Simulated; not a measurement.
# BeSe: energy and pressure over a range of volumes, part 2 of 2

Aim: scale the cell of BeSe up and down at fixed shape and fractional positions, and get the equilibrium volume and bulk modulus with LAPW, PAW and all-electron datasets made for the crystal.

DFT r²SCAN; a Materials Project cell. «Crystal datasets» are all-electron PAW datasets made for this crystal.

## (7) Volume × 1.02, LAPW

Contents of input.yaml:

```yaml
crystal:
  lattice:
    - [0.0, 2.6010816127, 2.6010816127]
    - [2.6010816127, 0.0, 2.6010816127]
    - [2.6010816127, 2.6010816127, 0.0]
  atoms:
    - { symbol: Be, position: [0.0, 0.0, 0.0] }
    - { symbol: Se, position: [0.75, 0.75, 0.75] }
kpoints:
  mp_grid: { grid: [8, 8, 8] }
scf:
  occupations: { method: fermi_dirac, width: 0.03 }
hamiltonian:
  xc: r2scan
  pseudopotentials: { kind: all_electron, lapw: { basis_error: 0.001 } }
output:
  forces: true
  stress: true
  eigenvalues: true
```

Output, cut to the lines that bear on the results:

```text
LAPW: plane waves up to 7.943 Å⁻¹, error target 1.0e-3 eV per atom; small_component_spin mean_spin; Be in spheres of 0.930 Å, 4 of its electrons in bands, Dirac shells []; Se in spheres of 1.323 Å, 24 of its electrons in bands, Dirac shells []
[...]
Pseudopotentials: kind: all_electron
Pseudopotential: Be, LAPW, valence charge 4, Koelling and Harmon's equation, gaussian nucleus
Pseudopotential: Se, LAPW, valence charge 24, Koelling and Harmon's equation, gaussian nucleus
Functional definition: r2SCAN
[...]
Crystal: 2 atoms, lattice volume = 35.196 Å³
Basis set: ecut = 240.35077416136895 eV, 307 PW (Γ), exchange–correlation at level 3
Bands: 18, of which v1, the nominal top of the filled ones, is band 14 counted from 1 (13 counted from 0)
Symmetry: 24 space group operations
Space group: F-43m (ITA 216), of the structure as read, at distance tolerance 3.3e-5 Å
[...]
SCF iter   7: F=-66541.483771 eV  HF=-66541.483771 eV  |F-HF|=2.29e-8  |Δ(HF+E_count)|=   5.95e-8  Δρ=7.48e-6  dr2=2.31e-8  dr2_τ=7.19e-10  ethr=3.19e-9  ⟨swp⟩=2.9  Hψ=1529  notcnv=0
[...]
SCF converged after 7 iterations
Free energy (F): -66541.483771 eV
[...]
E sigma→0 (E₀):  -66541.483771 eV
Fermi energy:    8.398507 eV
[...]
--- Forces (eV/Å), atoms counted from 1 ---
  atom   1  Be    -0.00000000     0.00000000    -0.00000000
  atom   2  Se     0.00000000    -0.00000000    -0.00000000
[...]
--- Stress (GPa, compression-positive) ---
       -1.723178      -0.000000      -0.000000
       -0.000000      -1.723178       0.000000
       -0.000000       0.000000      -1.723178
  P = ⅓ Tr σ = -1.7232 GPa (-17.232 kbar)
--- Band table (eV; the first three rows and the last of 29) ---
  k-point 0: bands = ["-205.6134", "-143.1445", "-143.1445", "-143.1445", "-95.4665", "-40.6002", "-40.6002", "-40.6002", "-40.5925", "-40.5925", "-7.2962", "6.8131", "6.8131", "6.8131", "11.6689", "12.4133", "12.4133", "12.4133"]
[...]
```

Wall time 9 s (1 thread, shared host).

In short: pressure -1.72 GPa; gap on the k mesh 3.17 eV.

## (8) Volume × 1.02, PAW

input.yaml: that of step 7 with these lines changed.

```diff
@@ -14,3 +14,3 @@
   xc: r2scan
-  pseudopotentials: { kind: all_electron, lapw: { basis_error: 0.001 } }
+  pseudopotentials: { kind: paw }
 output:
@@ -19 +19,2 @@
   eigenvalues: true
+  efg: { contact_densities: true }
```

Output, cut to the lines that bear on the results:

```text
[...]
[... 4 set-up lines as earlier in the session ...]
[...]
Crystal: 2 atoms, lattice volume = 35.196 Å³
Basis set: ecut = 500 eV, 893 PW (Γ), exchange–correlation on 108×108×108 points (64 copies of the dense FFT grid, shifted against one another)
Bands: 13, of which v1, the nominal top of the filled ones, is band 9 counted from 1 (8 counted from 0)
[... 2 set-up lines as earlier in the session ...]
k-points: 29 of 512 (time reversal used)
[...]
SCF iter   1: F=—  HF=-5573.286173 eV  |F-HF|=—  |Δ(HF+E_count)|=         —  Δρ=5.19e-3  dr2=1.46e-2  dr2_τ=2.23e-2  ethr=1.77e-3  ⟨swp⟩=5.9  Hψ=2312  notcnv=0
[...]
--- Forces (eV/Å), atoms counted from 1 ---
  atom   1  Be    -0.00000000     0.00000000     0.00000000
  atom   2  Se     0.00000000    -0.00000000    -0.00000000
[...]
--- Stress (GPa, compression-positive) ---
       -1.768588       0.000000      -0.000000
       -0.000000      -1.768588       0.000000
       -0.000000       0.000000      -1.768588
  P = ⅓ Tr σ = -1.7686 GPa (-17.686 kbar)
--- PAW observables at the nuclei: V_zz in 10²¹ V/m², potentials from the cell's mean, atoms counted from 1 ---
  atom   1  Be V_zz =    +0.000000   η = 0.0000   by run symmetry: forbidden
            electrostatic potential = -240.441668 V   contact ρ = 237.594485 e/Å³
  atom   2  Se V_zz =    -0.000000   η = 0.0000   by run symmetry: forbidden
            electrostatic potential = -4709.316194 V   contact ρ = 262643.489266 e/Å³
--- Band table (eV; the first three rows and the last of 29) ---
  k-point 0: bands = ["-41.0471", "-41.0471", "-41.0471", "-41.0395", "-41.0395", "-7.8118", "6.2988", "6.2988", "6.2988", "11.1532", "11.9002", "11.9002", "11.9002"]
[...]
```

Run time: 5.5 s. Hardware: 1 thread, shared host.

Result: pressure -1.77 GPa; gap on the k mesh 3.17 eV.

## (9) Volume × 1.04, LAPW

Contents of input.yaml:

```yaml
crystal:
  lattice:
    - [0.0, 2.6179722263, 2.6179722263]
    - [2.6179722263, 0.0, 2.6179722263]
    - [2.6179722263, 2.6179722263, 0.0]
  atoms:
    - { symbol: Be, position: [0.0, 0.0, 0.0] }
    - { symbol: Se, position: [0.75, 0.75, 0.75] }
kpoints:
  mp_grid: { grid: [8, 8, 8] }
scf:
  occupations: { method: fermi_dirac, width: 0.03 }
hamiltonian:
  xc: r2scan
  pseudopotentials: { kind: all_electron, lapw: { basis_error: 0.001 } }
output:
  forces: true
  stress: true
  eigenvalues: true
```

Output, cut to the lines that bear on the results:

```text
LAPW: plane waves up to 7.870 Å⁻¹, error target 1.0e-3 eV per atom; small_component_spin mean_spin; Be in spheres of 0.936 Å, 4 of its electrons in bands, Dirac shells []; Se in spheres of 1.331 Å, 24 of its electrons in bands, Dirac shells []
[...]
[... 4 set-up lines as earlier in the session ...]
[...]
Crystal: 2 atoms, lattice volume = 35.886 Å³
Basis set: ecut = 236.005385208852 eV, 307 PW (Γ), exchange–correlation at level 3
Bands: 18, of which v1, the nominal top of the filled ones, is band 14 counted from 1 (13 counted from 0)
[... 2 set-up lines as earlier in the session ...]
[...]
SCF iter   7: F=-66541.473331 eV  HF=-66541.473331 eV  |F-HF|=1.92e-8  |Δ(HF+E_count)|=   1.36e-8  Δρ=7.49e-6  dr2=2.54e-8  dr2_τ=1.39e-9  ethr=2.85e-9  ⟨swp⟩=3.0  Hψ=1530  notcnv=0
[...]
SCF converged after 7 iterations
Free energy (F): -66541.473331 eV
[...]
E sigma→0 (E₀):  -66541.473331 eV
Fermi energy:    8.163696 eV
[...]
--- Forces (eV/Å), atoms counted from 1 ---
  atom   1  Be    -0.00000000     0.00000000    -0.00000000
  atom   2  Se     0.00000000    -0.00000000    -0.00000000
[...]
--- Stress (GPa, compression-positive) ---
       -3.084948       0.000000      -0.000000
        0.000000      -3.084948       0.000000
       -0.000000       0.000000      -3.084948
  P = ⅓ Tr σ = -3.0849 GPa (-30.849 kbar)
--- Band table (eV; the first three rows and the last of 29) ---
  k-point 0: bands = ["-205.8396", "-143.3705", "-143.3705", "-143.3705", "-95.7789", "-40.8247", "-40.8247", "-40.8247", "-40.8173", "-40.8173", "-7.4263", "6.5596", "6.5596", "6.5596", "11.2659", "12.1617", "12.1617", "12.1617"]
[...]
```

It took 8.9 s on 1 thread, shared host.

Read from it: pressure -3.08 GPa; gap on the k mesh 3.21 eV.

## (10) Volume × 1.04, PAW

input.yaml: that of step 9 with these lines changed.

```diff
@@ -14,3 +14,3 @@
   xc: r2scan
-  pseudopotentials: { kind: all_electron, lapw: { basis_error: 0.001 } }
+  pseudopotentials: { kind: paw }
 output:
@@ -19 +19,2 @@
   eigenvalues: true
+  efg: { contact_densities: true }
```

Output, cut to the lines that bear on the results:

```text
[...]
[... 4 set-up lines as earlier in the session ...]
[...]
Crystal: 2 atoms, lattice volume = 35.886 Å³
Basis set: ecut = 500 eV, 941 PW (Γ), exchange–correlation on 120×120×120 points (64 copies of the dense FFT grid, shifted against one another)
Bands: 13, of which v1, the nominal top of the filled ones, is band 9 counted from 1 (8 counted from 0)
[... 2 set-up lines as earlier in the session ...]
k-points: 29 of 512 (time reversal used)
[...]
SCF iter   1: F=—  HF=-5573.277132 eV  |F-HF|=—  |Δ(HF+E_count)|=         —  Δρ=5.19e-3  dr2=1.50e-2  dr2_τ=2.10e-2  ethr=1.77e-3  ⟨swp⟩=5.6  Hψ=2276  notcnv=0
[...]
--- Forces (eV/Å), atoms counted from 1 ---
  atom   1  Be    -0.00000000     0.00000000     0.00000000
  atom   2  Se     0.00000000    -0.00000000     0.00000000
[...]
--- Stress (GPa, compression-positive) ---
       -3.129384      -0.000000      -0.000000
        0.000000      -3.129384       0.000000
       -0.000000       0.000000      -3.129384
  P = ⅓ Tr σ = -3.1294 GPa (-31.294 kbar)
--- PAW observables at the nuclei: V_zz in 10²¹ V/m², potentials from the cell's mean, atoms counted from 1 ---
  atom   1  Be V_zz =    -0.000000   η = 0.0000   by run symmetry: forbidden
            electrostatic potential = -240.101205 V   contact ρ = 237.573995 e/Å³
  atom   2  Se V_zz =    +0.000000   η = 0.0000   by run symmetry: forbidden
            electrostatic potential = -4709.079921 V   contact ρ = 262643.879250 e/Å³
--- Band table (eV; the first three rows and the last of 29) ---
  k-point 0: bands = ["-41.2622", "-41.2622", "-41.2622", "-41.2550", "-41.2550", "-7.9321", "6.0550", "6.0550", "6.0550", "10.7600", "11.6582", "11.6582", "11.6582"]
[...]
```

Run time: 5.6 s. Hardware: 1 thread, shared host.

This run gives: pressure -3.13 GPa; gap on the k mesh 3.21 eV.

## (11) Volume × 1.04, crystal datasets

input.yaml: that of step 10 with these lines changed.

```diff
@@ -14,3 +14,3 @@
   xc: r2scan
-  pseudopotentials: { kind: paw }
+  pseudopotentials: { kind: all_electron, datasets: crystal }
 output:
```

Output, cut to the lines that bear on the results:

```text
[...]
[... 1 set-up line as earlier in the session ...]
Pseudopotential: Be, paw, valence charge 2, recommended cutoff 260 eV (normal), Koelling and Harmon's equation, gaussian nucleus
Pseudopotential: Se, paw, valence charge 6, recommended cutoff 260 eV (normal), Koelling and Harmon's equation, gaussian nucleus
[... 1 set-up line as earlier in the session ...]
[...]
Crystal: 2 atoms, lattice volume = 35.886 Å³
Basis set: ecut = 260 eV, 331 PW (Γ), exchange–correlation on 81×81×81 points (27 copies of the dense FFT grid, shifted against one another)
Bands: 8, of which v1, the nominal top of the filled ones, is band 4 counted from 1 (3 counted from 0)
[... 2 set-up lines as earlier in the session ...]
k-points: 29 of 512 (time reversal used)
[...]
  The terms above E_closure are by the made datasets' own strengths, without shells solved beside the bands.
--- Forces (eV/Å), atoms counted from 1 ---
  atom   1  Be    -0.00000000     0.00000000    -0.00000000
  atom   2  Se     0.00000000    -0.00000000    -0.00000000
[...]
--- Stress (GPa, compression-positive) ---
       -3.093811      -0.000000      -0.000000
       -0.000000      -3.093811       0.000000
       -0.000000       0.000000      -3.093811
  P = ⅓ Tr σ = -3.0938 GPa (-30.938 kbar)
--- PAW observables at the nuclei: V_zz in 10²¹ V/m², potentials from the cell's mean, atoms counted from 1 ---
  atom   1  Be V_zz =    -0.000000   η = 0.0000   by run symmetry: forbidden
            electrostatic potential = -240.668252 V   contact ρ = 237.583087 e/Å³
  atom   2  Se V_zz =    -0.000000   η = 0.0000   by run symmetry: forbidden
            electrostatic potential = -4709.160768 V   contact ρ = 262533.263811 e/Å³
--- Band table (eV; the first three rows and the last of 29) ---
  k-point 0: bands = ["-7.4260", "6.5596", "6.5596", "6.5596", "11.2661", "12.1618"]
[...]
```

Wall time 5.4 s (1 thread, shared host).

Result: pressure -3.09 GPa; gap on the k mesh 3.21 eV.

## (12) The equation of state

The rows at scale 1 come from earlier runs of the unscaled cell with the same settings.

| method | volume (Å³/atom) | F above the lowest (meV/atom) | pressure (GPa) | gap on the k mesh (eV) |
| --- | --- | --- | --- | --- |
| LAPW | 16.563 | 6.3 | 3.25 | 3.04 |
| LAPW | 16.908 | 1.3 | 1.43 | 3.09 |
| LAPW | 17.253 | 0.0 | -0.22 | 3.13 |
| LAPW | 17.598 | 2.1 | -1.72 | 3.17 |
| LAPW | 17.943 | 7.3 | -3.08 | 3.21 |
| PAW | 16.563 | 6.1 | 3.21 | 3.04 |
| PAW | 16.908 | 1.2 | 1.38 | 3.09 |
| PAW | 17.253 | 0.0 | -0.27 | 3.13 |
| PAW | 17.598 | 2.2 | -1.77 | 3.17 |
| PAW | 17.943 | 7.5 | -3.13 | 3.21 |
| crystal datasets | 16.563 | – | 3.25 | 3.04 |
| crystal datasets | 17.253 | – | -0.23 | 3.13 |
| crystal datasets | 17.943 | – | -3.09 | 3.21 |

## (13) Summary of results

What follows sums up all 2 parts.

| quantity | value |
| --- | --- |
| equilibrium volume (LAPW) | 17.205 Å³/atom |
| bulk modulus (LAPW) | 80 GPa |
| its pressure derivative (LAPW) | 3.8 |
| equilibrium volume (PAW) | 17.194 Å³/atom |
| bulk modulus (PAW) | 80 GPa |
| its pressure derivative (PAW) | 3.9 |

**Reading.** A third-order Birch-Murnaghan fit to the LAPW pressures puts zero pressure at 17.20 Å³/atom, -0.3 % from the given cell, with a bulk modulus of 80 GPa. PAW's volume lies -0.06 % and its modulus +0.2 % from LAPW's. The gap goes from 3.04 eV at the smallest volume to 3.21 eV at the largest. No thermal or zero-point expansion is included.

The gaps are Kohn-Sham values of a semilocal functional, not quasiparticle or optical gaps. Such gaps usually fall short of the measured ones.
